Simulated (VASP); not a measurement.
A run of VASP 6.6.1 is set up as follows.

INCAR

```
SYSTEM = AlH3
PREC     = Accurate       ! precision mode
ENCUT    = 520            ! plane-wave cutoff, eV
EDIFF    = 1E-6           ! SCF threshold, eV
ISMEAR   = 0              ! smearing method
SIGMA    = 0.02           ! smearing width, eV
LREAL    = .FALSE.        ! projectors in reciprocal space
LASPH    = .TRUE.         ! aspherical terms in the spheres
NELM     = 100            ! most SCF steps
ALGO     = Fast           ! electronic algorithm
ISIF     = 2              ! what is computed and relaxed
LWAVE    = .FALSE.        ! write WAVECAR
LCHARG   = .TRUE.         ! write CHGCAR
GGA      = PE             ! functional
LELF     = .TRUE.         ! ELF
LVHAR    = .TRUE.       
NBANDS   = 16             ! bands
```

KPOINTS

```
regular mesh
0
G
  6 6 6
  0 0 0
```

Contents of POSCAR:

```
AlH3
1.0
    2.2451173358      1.2962190982      3.9476880792
   -2.2451173358      1.2962190982      3.9476880792
    0.0000000000     -2.5924381964      3.9476880792
Al H
2 6
Direct
    0.0000000000      0.0000000000      0.0000000000
    0.5000000000      0.5000000000      0.5000000000
    0.8754306149      0.2500000000      0.6245693851
    0.2500000000      0.6245693851      0.8754306149
    0.3754306149      0.1245693851      0.7500000000
    0.7500000000      0.3754306149      0.1245693851
    0.1245693851      0.7500000000      0.3754306149
    0.6245693851      0.8754306149      0.2500000000
```

Potentials or basis: VASP PAW PBE potentials, release 64 (Al, H).

Run with:

```bash
$ cat potpaw_PBE.64/Al/POTCAR potpaw_PBE.64/H/POTCAR > POTCAR
$ mpirun -np 1 vasp_std > vasp.out
```

Problem. Estimate the pressure.

Solution. -0.2 GPa.

Problem. Predict the band gap on the k mesh.

Solution. 2.14 eV, indirect (least direct gap 2.22 eV).

A k mesh can miss the band edges.

The PBE single point behind this (8 atoms in its input) took 49 s (wall time) on one MPI rank of Intel Xeon Platinum 8375C (Ice Lake). The host was shared with other jobs.
